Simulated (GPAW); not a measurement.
MnS:

```
CELL_PARAMETERS angstrom
0.00000 2.47346 2.47346
2.47346 0.00000 2.47346
2.47346 2.47346 0.00000
ATOMIC_POSITIONS crystal
Mn 0.00000 0.00000 0.00000
S 0.75000 0.75000 0.75000
```

The cell is a database's computed one.

Base run:

- Program: GPAW 26.7.0
- Functional: PBEsol
- Potentials or basis: PAW data sets generated in the run's folder for this functional
- Cutoff: 600 eV
- Basis: pw
- k mesh: 9 × 9 × 9
- Occupations: fermi-dirac, width 0.05 eV
- Spin: collinear spin, ferromagnetic start
- Starting moments: [4.0, 0.0] μB
- Hubbard terms: Mn d U = 3 eV

Its results: pressure 43.8 GPa; net moment 4.24 μB per cell; site moments Mn +3.88; S +0.02 μB.

Problem. The run is repeated on the same cell with these changes: hubbard terms from Mn d U = 3 eV to Mn d U = 1 eV. What comes out?

Solution. Pressure 21.1 GPa; net moment 3.06 μB per cell; site moments Mn +2.88; S -0.03 μB.

Caveats: a cell with one magnetic atom can't hold antiferromagnetic order, which such compounds often take; the pressure on the cell as given is tens of GPa (some runs).

Not every run made on this cell is shown here.

Timing: of two timed runs behind this (PBEsol+U band structure; inputs of 2 atoms), the shorter needed 68 s of wall time and the longer 74 s, on one thread of Arm Neoverse V1. The hosts were shared with other jobs.
